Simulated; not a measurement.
# YOF: structure types compared, part 3 of 4

2 trial structures of YOF are relaxed, then compared.

DFT PBE, scalar-relativistic, plane waves, PAW. Earlier steps stand in the parts before.

**4. The relaxation (candidate A)**

Contents of input.yaml:

```yaml
crystal:
  lattice:
    - [1.9084891716, 1.101866737, 6.3666660409]
    - [-1.9084891716, 1.101866737, 6.3666660409]
    - [0.0, -2.2037334739, 6.3666660409]
  atoms:
    - { symbol: "Y", position: [0.2408512507, 0.2408512507, 0.2408512507] }
    - { symbol: "Y", position: [0.7591487493, 0.7591487493, 0.7591487493] }
    - { symbol: O, position: [0.1218452061, 0.1218452061, 0.1218452061] }
    - { symbol: O, position: [0.8781547939, 0.8781547939, 0.8781547939] }
    - { symbol: F, position: [0.3700361684, 0.3700361684, 0.3700361684] }
    - { symbol: F, position: [0.6299638316, 0.6299638316, 0.6299638316] }
basis:
  ecutwfc: 420
kpoints:
  mp_grid: { grid: [6, 6, 6] }
hamiltonian:
  xc: pbe
scf:
  occupations: { method: gaussian, width: 0.02 }
output:
  forces: true
  stress: true
  eigenvalues: true
  write_density: true
  write_potential: true
  elf: true
  volumetric_format: npy
relax:
  adjacent_minimum: "off"
  f_tol: 0.01
  max_steps: 80
  cell: { stress_tol: 0.05 }
```

Launch:

```bash
> dft run input.yaml --threads 1 --pin off --max-ram 2560MiB --backend cpu --events-out ev --progress --plain --runs-dir out
```

The log of the run:

```text
Warning: RAYON_NUM_THREADS=1 ignored (pool sized by the plan → 1); use --threads N
basis.fft_grid_basis auto: the FFT boxes are laid along the combinations [[1, -1, 0], [0, 1, 0], [0, -1, 1]] of the cell's own vectors, 3.817, 6.737 and 3.817 Å long. The dense box has 27×48×27 points. Along the cell's own vectors, as sized, it would have 48×48×48, 3.16 times as many. Of the 12 symmetry operations that the crystal satisfies within crystal.symmetry.tolerance (time reversal apart; of a slab, those that keep its plane) the dense box along the cell's own vectors carries 12, and the one as laid loses 8 of those. basis.fft_grid_basis: typed keeps the cell's own vectors: state it where this run's energies or levels are differenced outside the engine with another run's, or held beside a run that keeps those vectors. Those combinations have planes normal to reciprocal vector 3, as the cell's own vectors have. Each planar average written beside output.write_density, output.write_potential has a row for each plane of the box: 27. The volumetric files lie along those combinations, not along the cell's own vectors: a cube or XSF file states them, and fields.json those of NumPy files.
[... 10 set-up lines as earlier in the session ...]
Crystal: 6 atoms, lattice volume = 80.331 Å³
Basis set: ecut = 420 eV, 1563 PW (Γ), FFT grids on a1−a2, a2, −a2+a3, exchange–correlation on 54×96×54 points (8 copies of the dense FFT grid, shifted against one another)
Bands: 30, of which v1, the nominal top of the filled ones, is band 24 counted from 1 (23 counted from 0)
[... 2 set-up lines as earlier in the session ...]
k-points: 32 of 216
[... 10 set-up lines as earlier in the session ...]
SCF iter   1: F=—  HF=-10461.676230 eV  |F-HF|=—  |Δ(HF+E_count)|=         —  Δρ=1.43e-3  dr2=1.78e-3  ethr=1.77e-3  ⟨swp⟩=5.6  Hψ=4024  notcnv=0
preconditioner: auto → Resta (q_TF=auto, 2.504 Å⁻¹)  ε∞=3.7  [insulator: Δε(μ)=5.001 eV  Ē_g=16.881 eV  σ=0.020 eV  W_gap=1.00  n_scr=22 (ndim 8)  ℏωp=27.5 eV  f_vac=0.061  D(μ)=0.00/eV (n_scr^D=0)  ε∞_Penn≈3.7]
SCF iter   2: F=—  HF=-10461.676020 eV  |F-HF|=—  |Δ(HF+E_count)|=   2.09e-4  Δρ=8.54e-4  dr2=4.09e-4  ethr=3.71e-6  ⟨swp⟩=2.1  Hψ=1980  notcnv=0  defer=23
SCF iter   3: F=—  HF=-10461.676216 eV  |F-HF|=—  |Δ(HF+E_count)|=   1.95e-4  Δρ=3.05e-4  dr2=1.18e-4  ethr=8.53e-7  ⟨swp⟩=2.0  Hψ=1377  notcnv=0  defer=23
SCF iter   4: F=—  HF=-10461.676243 eV  |F-HF|=—  |Δ(HF+E_count)|=   2.70e-5  Δρ=9.69e-5  dr2=4.79e-6  ethr=2.46e-7  ⟨swp⟩=2.2  Hψ=1494  notcnv=0  defer=23
SCF iter   5: F=—  HF=-10461.676234 eV  |F-HF|=—  |Δ(HF+E_count)|=   9.26e-6  Δρ=5.66e-5  dr2=1.97e-6  ethr=9.97e-9  ⟨swp⟩=2.1  Hψ=1641  notcnv=0  defer=23
SCF iter   6: F=—  HF=-10461.676234 eV  |F-HF|=—  |Δ(HF+E_count)|=   1.85e-7  Δρ=1.18e-5  dr2=1.27e-7  ethr=4.10e-9  ⟨swp⟩=2.0  Hψ=1372  notcnv=0  defer=23
SCF iter   7: F=-10461.676234 eV  HF=-10461.676234 eV  |F-HF|=2.28e-8  |Δ(HF+E_count)|=   1.14e-7  Δρ=3.40e-6  dr2=1.15e-8  ethr=2.08e-10  ⟨swp⟩=11.8  Hψ=6286  notcnv=0
SCF 1 converged in 7 iterations: F = -10461.676234 eV  dr2 = 1.15e-8
relax step   1: F+E_penalty+E_count = -10461.67623399 eV  Δ(F+E_penalty+E_count) = +0.000e0 eV  max|allowed force component| = 1.243e-2 eV/Å  Δτ_max = 0.0000 Å  P = +0.243 GPa  Ω = 80.331 Å³  (7 SCF iters, dr2 threshold 1.00e-7 eV, accepted)
Crystal: 6 atoms, lattice volume = 80.523 Å³
[... 2 set-up lines as earlier in the session ...]
iter 1 solved again at ethr=4.15e-7 eV; its pass at ethr=3.10e-3 eV (dr2=1.99e-4 eV) is discarded
SCF iter   1: F=—  HF=-10461.675689 eV  |F-HF|=—  |Δ(HF+E_count)|=         —  Δρ=3.88e-4  dr2=1.96e-4  ethr=4.15e-7  ⟨swp⟩=2.5  Hψ=4769  notcnv=0
preconditioner: auto → Resta (q_TF=auto, 2.503 Å⁻¹)  ε∞=3.6  [insulator: Δε(μ)=4.977 eV  Ē_g=16.880 eV  σ=0.020 eV  W_gap=1.00  n_scr=22 (ndim 8)  ℏωp=27.4 eV  f_vac=0.062  D(μ)=0.00/eV (n_scr^D=0)  ε∞_Penn≈3.6]
SCF iter   2: F=—  HF=-10461.675646 eV  |F-HF|=—  |Δ(HF+E_count)|=   4.24e-5  Δρ=2.10e-4  dr2=3.77e-5  ethr=4.07e-7  ⟨swp⟩=2.0  Hψ=1346  notcnv=0
SCF iter   3: F=—  HF=-10461.675627 eV  |F-HF|=—  |Δ(HF+E_count)|=   1.97e-5  Δρ=8.96e-5  dr2=1.45e-5  ethr=7.85e-8  ⟨swp⟩=2.0  Hψ=1336  notcnv=0
SCF iter   4: F=—  HF=-10461.675623 eV  |F-HF|=—  |Δ(HF+E_count)|=   3.53e-6  Δρ=2.77e-5  dr2=4.54e-7  ethr=3.02e-8  ⟨swp⟩=2.0  Hψ=1361  notcnv=0
SCF iter   5: F=—  HF=-10461.675624 eV  |F-HF|=—  |Δ(HF+E_count)|=   3.28e-7  Δρ=1.77e-5  dr2=2.02e-7  ethr=3.09e-10  ⟨swp⟩=9.4  Hψ=6666  notcnv=0
SCF iter   6: F=-10461.675624 eV  HF=-10461.675624 eV  |F-HF|=2.10e-8  |Δ(HF+E_count)|=   3.72e-8  Δρ=3.69e-6  dr2=8.42e-9  ethr=3.09e-10  ⟨swp⟩=9.3  Hψ=5970  notcnv=0
SCF 2 converged in 6 iterations: F = -10461.675624 eV  dr2 = 8.42e-9
relax step   2: F+E_penalty+E_count = -10461.67562358 eV  Δ(F+E_penalty+E_count) = +6.104e-4 eV  max|allowed force component| = 1.588e-2 eV/Å  Δτ_max = 0.0020 Å  P = -0.089 GPa  Ω = 80.523 Å³  energy of the carried Pulay correction = -6.843e-4 eV  (6 SCF iters, dr2 threshold 1.48e-7 eV, accepted)
Crystal: 6 atoms, lattice volume = 80.475 Å³
iter 1 solved again at ethr=3.23e-8 eV; its pass at ethr=3.10e-3 eV (dr2=1.55e-5 eV) is discarded
SCF iter   1: F=—  HF=-10461.675853 eV  |F-HF|=—  |Δ(HF+E_count)|=         —  Δρ=1.30e-4  dr2=1.50e-5  ethr=3.23e-8  ⟨swp⟩=2.0  Hψ=4796  notcnv=0
preconditioner: auto → Resta (q_TF=auto, 2.503 Å⁻¹)  ε∞=3.6  [insulator: Δε(μ)=4.986 eV  Ē_g=16.881 eV  σ=0.020 eV  W_gap=1.00  n_scr=22 (ndim 8)  ℏωp=27.5 eV  f_vac=0.061  D(μ)=0.00/eV (n_scr^D=0)  ε∞_Penn≈3.6]
SCF iter   2: F=—  HF=-10461.675842 eV  |F-HF|=—  |Δ(HF+E_count)|=   1.14e-5  Δρ=7.58e-5  dr2=3.95e-6  ethr=3.14e-8  ⟨swp⟩=2.0  Hψ=1569  notcnv=0
SCF iter   3: F=—  HF=-10461.675841 eV  |F-HF|=—  |Δ(HF+E_count)|=   8.41e-7  Δρ=3.25e-5  dr2=1.34e-6  ethr=8.23e-9  ⟨swp⟩=3.0  Hψ=1666  notcnv=0
SCF iter   4: F=—  HF=-10461.675841 eV  |F-HF|=—  |Δ(HF+E_count)|=   2.76e-7  Δρ=8.47e-6  dr2=5.59e-8  ethr=2.79e-9  ⟨swp⟩=2.0  Hψ=1330  notcnv=0
SCF iter   5: F=-10461.675841 eV  HF=-10461.675841 eV  |F-HF|=4.40e-9  |Δ(HF+E_count)|=   2.82e-8  Δρ=5.89e-6  dr2=2.26e-8  ethr=4.97e-11  ⟨swp⟩=7.9  Hψ=5472  notcnv=0
SCF 3 converged in 5 iterations: F = -10461.675841 eV  dr2 = 2.26e-8
relax step   3: F+E_penalty+E_count = -10461.67584084 eV  Δ(F+E_penalty+E_count) = -2.173e-4 eV  max|allowed force component| = 4.247e-3 eV/Å  Δτ_max = 0.0013 Å  P = -0.011 GPa  Ω = 80.475 Å³  energy of the carried Pulay correction = -5.113e-4 eV  (5 SCF iters, dr2 threshold 2.39e-8 eV, accepted)
[... 1 set-up line as earlier in the session ...]
iter 1 solved again at ethr=1.67e-8 eV; its pass at ethr=3.10e-3 eV (dr2=8.00e-6 eV) is discarded
SCF iter   1: F=—  HF=-10461.676608 eV  |F-HF|=—  |Δ(HF+E_count)|=         —  Δρ=5.22e-5  dr2=1.85e-7  ethr=1.67e-8  ⟨swp⟩=3.5  Hψ=6862  notcnv=0
preconditioner: auto → Resta (q_TF=auto, 2.503 Å⁻¹)  ε∞=3.6  [insulator: Δε(μ)=4.985 eV  Ē_g=16.881 eV  σ=0.020 eV  W_gap=1.00  n_scr=22 (ndim 8)  ℏωp=27.5 eV  f_vac=0.061  D(μ)=0.00/eV (n_scr^D=0)  ε∞_Penn≈3.6]
SCF iter   2: F=—  HF=-10461.676624 eV  |F-HF|=—  |Δ(HF+E_count)|=   1.67e-5  Δρ=2.55e-5  dr2=5.34e-8  ethr=3.86e-10  ⟨swp⟩=2.6  Hψ=1748  notcnv=0
SCF iter   3: F=—  HF=-10461.676630 eV  |F-HF|=—  |Δ(HF+E_count)|=   5.93e-6  Δρ=1.21e-5  dr2=9.35e-9  ethr=1.11e-10  ⟨swp⟩=2.0  Hψ=1366  notcnv=0
SCF iter   4: F=—  HF=-10461.676632 eV  |F-HF|=—  |Δ(HF+E_count)|=   1.70e-6  Δρ=2.23e-6  dr2=8.80e-10  ethr=1.95e-11  ⟨swp⟩=2.0  Hψ=1357  notcnv=0
SCF iter   5: F=—  HF=-10461.676632 eV  |F-HF|=—  |Δ(HF+E_count)|=   4.31e-8  Δρ=4.72e-7  dr2=1.76e-10  ethr=1.83e-12  ⟨swp⟩=2.0  Hψ=1656  notcnv=0
SCF iter   6: F=-10461.676632 eV  HF=-10461.676632 eV  |F-HF|=3.09e-11  |Δ(HF+E_count)|=   1.59e-9  Δρ=2.60e-7  dr2=4.47e-11  ethr=1.00e-12  ⟨swp⟩=6.0  Hψ=4470  notcnv=0
SCF 4 converged in 6 iterations: F = -10461.676632 eV  dr2 = 4.47e-11
relax step   4: F+E_penalty+E_count = -10461.67663200 eV  Δ(F+E_penalty+E_count) = -7.912e-4 eV  max|allowed force component| = 4.210e-3 eV/Å  Δτ_max = 0.0000 Å  P = +0.003 GPa  Ω = 80.475 Å³  stress off target by 3.94e-3 GPa  SCF on the basis re-selected at this cell (its energy is not comparable with the rows above)  (6 SCF iters)
basis re-selected at this cell: Δ(F+E_penalty+E_count) = -7.912e-4 eV, ΔP = +0.014 GPa vs the last step (what re-selecting the basis moved, of the pressure what is left beyond the Pulay correction that the steps carried, after the strain that the cell walked since its last selection, with what the two solves' SCF thresholds leave and, on support functions, any second-order correction that the steps lacked; it is no measure of the basis error at this ecutwfc). This SCF's stress stands 3.94e-3 GPa from its target on what of the cell is left free (relax.cell.stress_tol is 5.00e-2 GPa) and its largest allowed force component is 4.21e-3 eV/Å (relax.f_tol is 1.00e-2 eV/Å): within both
SCF converged after 6 iterations
Free energy (F): -10461.676632 eV
Harris-Foulkes:  -10461.676632 eV  (|F-HF|=3.09e-11)
Internal energy: -10461.676632 eV  (E = F + TS)
E sigma→0 (E₀):  -10461.676632 eV
Fermi energy:    10.442556 eV
--- Per-component energies (eV) ---
  E_band       = -219.813993
  E_kinetic    = 1378.362055
  E_local      = -2770.480479  (includes V_loc(G=0)·N_el)
  E_nonlocal   = 341.288502
  E_hartree    = 969.250739
  E_xc         = -658.879372
  E_vxc        = -797.592702  (∫ρ·V_xc dr)
  E_paw        = -6367.857074  (= ΣΔE_a)
  E_vpaw       = -309.901645  (= ΣTr[D̂ρ^β])
  E_aug_tail   = 0.009026  (compensation charges beyond the density's cutoff)
  E_ewald      = -3353.370030
  E_smearing   = -0.000000  (= −TS)
  E_closure    = 0.000000  (closes the sum)
  Σ components = -10461.676632   (vs F -10461.676632, Δ=0.00e0)
--- Forces (eV/Å), atoms counted from 1 ---
  atom   1  Y      0.00000000    -0.00000000    -0.00421025
  atom   2  Y     -0.00000000     0.00000000     0.00421025
  atom   3  O      0.00000000    -0.00000000    -0.00132597
  atom   4  O     -0.00000000     0.00000000     0.00132597
  atom   5  F     -0.00000000    -0.00000000    -0.00007108
  atom   6  F      0.00000000     0.00000000     0.00007108
  max |Σ_I F_I| component: 5.78e-19 eV/Å
--- Stress (GPa, compression-positive) ---
        0.002659       0.000000       0.000000
        0.000000       0.002659       0.000000
        0.000000       0.000000       0.003936
  P = ⅓ Tr σ = 0.0031 GPa (0.031 kbar)
--- Band table (eV; the first three rows and the last of 32) ---
  k-point 0: bands = ["-31.8287", "-31.7732", "-14.5567", "-13.6640", "-11.9843", "-11.7556", "-11.7556", "-11.6720", "-11.6720", "-11.6714", "-7.2797", "-7.1145", "3.5939", "3.7201", "3.7201", "4.5298", "4.5298", "4.6324", "6.2697", "6.4751", "6.4751", "7.0205", "7.0205", "7.8147", "13.4647", "14.1251", "14.1251", "14.7342", "14.7342", "15.5527"]
  k-point 1: bands = ["-31.8173", "-31.7689", "-14.5259", "-13.7853", "-12.2706", "-11.8284", "-11.7787", "-11.6953", "-11.6901", "-11.4491", "-7.1308", "-7.0210", "3.5881", "3.7663", "3.8657", "4.4692", "4.6599", "4.7050", "6.2337", "6.4027", "6.5353", "6.9273", "7.1546", "7.7380", "14.0086", "14.2055", "14.2253", "14.3401", "14.9325", "15.7354"]
  k-point 2: bands = ["-31.7921", "-31.7624", "-14.4591", "-14.0332", "-12.4779", "-12.0897", "-11.8241", "-11.7416", "-11.6409", "-11.3389", "-6.8431", "-6.8116", "3.5880", "3.8086", "3.8520", "4.6011", "4.7685", "5.0321", "5.8551", "6.3158", "6.7462", "7.1962", "7.4558", "7.6509", "13.6863", "14.3452", "14.4414", "15.1205", "15.2612", "16.0642"]
  k-point 31: bands = ["-31.8193", "-31.7828", "-14.5252", "-13.6595", "-12.3368", "-11.7421", "-11.7421", "-11.6860", "-11.6860", "-11.2950", "-7.3003", "-7.1887", "3.8439", "3.8439", "3.8505", "4.4071", "4.4071", "4.7369", "6.0466", "6.5790", "6.5790", "6.8570", "6.8570", "7.4575", "14.1299", "14.1299", "14.1480", "14.8711", "14.8711", "15.3317"]
--- Relaxed structure (3 steps of the walk, 3 accepted, 1 SCFs on fresh bases) ---
  F+E_penalty+E_count = -10461.67663200 eV   max|allowed force component| = 4.210e-3 eV/Å   (the final SCF, on the basis selected at the relaxed cell)
  cell:  # Å, volume = 80.4745 Å³
    - [1.9097516054674262, 1.1025956035186135, 6.369626503632166]
    - [-1.9097516054674262, 1.1025956035186135, 6.369626503632166]
    - [7.10474488082421e-35, -2.205191206987204, 6.369626503640825]
  atoms:
    - { symbol: Y, position: [0.24083065429711698, 0.24083065429711698, 0.240830654297117] }
    - { symbol: Y, position: [0.7591693457028829, 0.7591693457028829, 0.7591693457028826] }
    - { symbol: O, position: [0.12180991499699471, 0.12180991499699471, 0.12180991499699471] }
    - { symbol: O, position: [0.8781900850030052, 0.8781900850030052, 0.8781900850030052] }
    - { symbol: F, position: [0.37007432651714495, 0.37007432651714495, 0.370074326517145] }
    - { symbol: F, position: [0.629925673482855, 0.629925673482855, 0.629925673482855] }
```

It took 18 s on 1 thread of Arm Neoverse V2, shared host; peak memory 0.38 GiB.

Relaxation path:

```csv
step,energy from step 1 (eV/cell),largest force component (eV/Å),pressure (GPa),volume (Å³)
1,0.0000,0.0124,0.24,80.33
2,0.0006,0.0159,-0.09,80.52
3,0.0004,0.0042,-0.01,80.47
4,-0.0004,0.0042,0.00,80.47
```

Step 1 is the start. Step 4 repeats the geometry before it on a plane-wave basis chosen anew for that cell, so its energy need not be comparable with the rows above.

Lengths and angles in the start's conventional setting:

|  | before | after | change |
| --- | --- | --- | --- |
| a (Å) | 3.817 | 3.820 | +0.1 % |
| b (Å) | 3.817 | 3.820 | +0.1 % |
| c (Å) | 19.100 | 19.109 | 0.0 % |
| volume (Å³/atom) | 13.39 | 13.41 | +0.2 % |
| shortest distance (Å) | 2.273 | 2.274 | +0.1 % |
| space group (0.01 Å) | R-3m | R-3m | same |

Forces and stress were held to the start's 12 operations: a distortion of lower symmetry was not tested.

The maps below are laid out on this run's own conventional cell (a, b, c = 3.820, 3.820, 19.109 Å).

Density in a lattice plane of the grid's cell (edges 3.82 and 19.11 Å, at 0.000 of the third edge), which holds Y and O and F.

Values in e/Å³, 12 rows by 6 columns:
```
1.08 0.40 0.17 0.31 0.17 0.40
0.75 0.30 0.09 0.09 0.09 0.30
3.39 2.21 0.18 0.13 0.18 2.21
1.33 0.36 0.06 0.06 0.06 0.35
0.47 0.20 0.17 0.34 0.17 0.20
0.02 0.03 0.09 0.14 0.09 0.03
0.47 0.20 0.17 0.34 0.17 0.20
1.33 0.35 0.06 0.06 0.06 0.36
3.39 2.21 0.18 0.13 0.18 2.21
0.75 0.30 0.09 0.09 0.09 0.30
1.08 0.40 0.17 0.31 0.17 0.40
0.01 0.02 0.06 0.11 0.06 0.02
```
Columns run along the first of these edges and rows up along the second, over one cell in 6 and 12 even steps from the bottom left corner. Atoms in the plane (fractional): Y at (0.00, 0.24), Y at (0.00, 0.76), O at (1.00, 0.12), O at (0.00, 0.88), F at (0.00, 0.37), F at (0.00, 0.63).

ELF in the same plane.

Ten even steps from '0' (0.00) to '9' (0.85):
```
300100
891319
981018
841614
590009
200300
880008
970107
001110
000000
001110
970107
880008
200300
590009
841614
981018
891319
300100
000000
```
Columns run along the first of these edges and rows up along the second, over one cell in 6 and 20 even steps from the bottom left corner. Atoms in the plane (fractional): Y at (0.00, 0.24), Y at (0.00, 0.76), O at (1.00, 0.12), O at (0.00, 0.88), F at (0.00, 0.37), F at (0.00, 0.63).

Both are smooth fields of the valence electrons: close to the nuclei they are not physical.

Maxima of ELF outside the ion cores: 0.84 in the shell around O, 0.6 Å from O; 0.83 in the shell around F, 0.6 Å from F.

**5. Variant: structure, spin_polarized true**

Contents of input.yaml:

```yaml
crystal:
  lattice:
    - [1.9097516055, 1.1025956035, 6.3696265036]
    - [-1.9097516055, 1.1025956035, 6.3696265036]
    - [0.0, -2.205191207, 6.3696265036]
  atoms:
    - { symbol: "Y", position: [0.2408306543, 0.2408306543, 0.2408306543], spin: 0.2 }
    - { symbol: "Y", position: [0.7591693457, 0.7591693457, 0.7591693457], spin: 0.2 }
    - { symbol: O, position: [0.121809915, 0.121809915, 0.121809915], spin: 0.2 }
    - { symbol: O, position: [0.878190085, 0.878190085, 0.878190085], spin: 0.2 }
    - { symbol: F, position: [0.3700743265, 0.3700743265, 0.3700743265], spin: 0.2 }
    - { symbol: F, position: [0.6299256735, 0.6299256735, 0.6299256735], spin: 0.2 }
basis:
  ecutwfc: 420
kpoints:
  mp_grid: { grid: [6, 6, 6] }
hamiltonian:
  xc: pbe
scf:
  occupations: { method: gaussian, width: 0.02 }
output:
  forces: true
  eigenvalues: true
  stress: true
magnetization:
  spin_polarized: true
```

Launch:

```bash
> dft run input.yaml --threads 1 --pin off --max-ram 2560MiB --backend cpu --events-out ev --progress --plain --runs-dir out
```

The log of the run, cut to the lines that bear on the results:

```text
Warning: RAYON_NUM_THREADS=1 ignored (pool sized by the plan → 1); use --threads N
[...]
[... 5 set-up lines as earlier in the session ...]
[...]
Crystal: 6 atoms, lattice volume = 80.475 Å³
[...]
WARN: the starting moments were not kept: the SCF closed with an absolute magnetisation of 2.9e-7 μB, where they sum to 1.2 μB in size (6 sites). That is at most 0.1 of that sum. Measured as dr2_m measures the in/out step, that magnetisation stands 1.7e-14 eV from none, at or under the [...]
Fermi energy:    10.442558 eV
[...]
--- Forces (eV/Å), atoms counted from 1 ---
  atom   1  Y      0.00000000     0.00000000    -0.00421465
  atom   2  Y      0.00000000    -0.00000000     0.00421465
  atom   3  O      0.00000000     0.00000000    -0.00132439
  atom   4  O      0.00000000    -0.00000000     0.00132439
  atom   5  F      0.00000000    -0.00000000    -0.00006902
  atom   6  F      0.00000000     0.00000000     0.00006902
[...]
--- Stress (GPa, compression-positive) ---
        0.002636       0.000000      -0.000000
        0.000000       0.002636       0.000000
       -0.000000       0.000000       0.003949
  P = ⅓ Tr σ = 0.0031 GPa (0.031 kbar)
--- Band table (eV; the first three rows and the last of 64) ---
[...]
```

Run time: 11 s. Hardware: 1 thread of Arm Neoverse V2, shared host; peak memory 0.42 GiB.

```tsv
run	ending	energy change	pressure (GPa)	gap (eV)	force (eV/Å)	cycles	time
step 4	converged	0	0.0	4.98	0.00	-	18 s
variant	converged	0.0 meV/atom	0.0	4.98	0.00	11	11 s
```


**6. Candidate B: structure listed in a database for this formula (P4/nmm, No. 129)**

The structure is tetragonal, space group P4/nmm (No. 129). Conventional cell: a = 3.832 Å, b = 3.832 Å, c = 5.447 Å, α = 90.00°, β = 90.00°, γ = 90.00°. Y (site symmetry 4mm) is surrounded by 4 O at 2.24 Å and 4 F at 2.48 Å. O (site symmetry -4m2) is surrounded by 4 Y at 2.24 Å. Around F (site symmetry -4m2) lie 4 Y at 2.48 Å.

```
Y O F
1.0
     3.83227    0.00000    0.00000
     0.00000    3.83227    0.00000
     0.00000    0.00000    5.44666
Y O F
2 2 2
Direct
  0.50000 0.00000 0.71148
  0.00000 0.50000 0.28852
  0.00000 0.00000 0.50000
  0.50000 0.50000 0.50000
  0.50000 0.50000 0.00000
  0.00000 0.00000 0.00000
```

**7. A first look at the start (candidate B)**

Contents of input.yaml:

```yaml
crystal:
  lattice:
    - [3.83226895, 0.0, 0.0]
    - [0.0, 3.83226895, 0.0]
    - [0.0, 0.0, 5.44665878]
  atoms:
    - { symbol: "Y", position: [0.5, 0.0, 0.71147552] }
    - { symbol: "Y", position: [0.0, 0.5, 0.28852448] }
    - { symbol: O, position: [0.0, 0.0, 0.5] }
    - { symbol: O, position: [0.5, 0.5, 0.5] }
    - { symbol: F, position: [0.5, 0.5, 0.0] }
    - { symbol: F, position: [0.0, 0.0, 0.0] }
basis:
  ecutwfc: 420
kpoints:
  mp_grid: { grid: [6, 6, 4] }
hamiltonian:
  xc: pbe
scf:
  occupations: { method: gaussian, width: 0.1 }
  lower_state_search: "off"
output:
  forces: true
  stress: true
  eigenvalues: true
```

Launch:

```bash
> dft run input.yaml --threads 1 --pin off --max-ram 2560MiB --backend cpu --events-out ev --progress --plain --runs-dir out
```

The log of the run, cut to the lines that bear on the results:

```text
Warning: RAYON_NUM_THREADS=1 ignored (pool sized by the plan → 1); use --threads N
[...]
[... 5 set-up lines as earlier in the session ...]
[...]
Crystal: 6 atoms, lattice volume = 79.991 Å³
[...]
  atom   3  O      0.00000000     0.00000000    -0.00000000
  atom   4  O     -0.00000000     0.00000000     0.00000000
  atom   5  F      0.00000000     0.00000000     0.00000000
  atom   6  F     -0.00000000     0.00000000    -0.00000000
[...]
--- Stress (GPa, compression-positive) ---
        2.942242       0.000000       0.000000
        0.000000       2.942242       0.000000
        0.000000       0.000000       3.177824
  P = ⅓ Tr σ = 3.0208 GPa (30.208 kbar)
--- Band table (eV; the first three rows and the last of 30) ---
[...]
```

Wall time 3.3 s (1 thread of Arm Neoverse V2, shared host); peak memory 0.35 GiB.

Read-out: pressure 3.0 GPa, largest force 0.07 eV/Å, gap on this mesh 5.15 eV.

(Continued in part 4 of 4.)
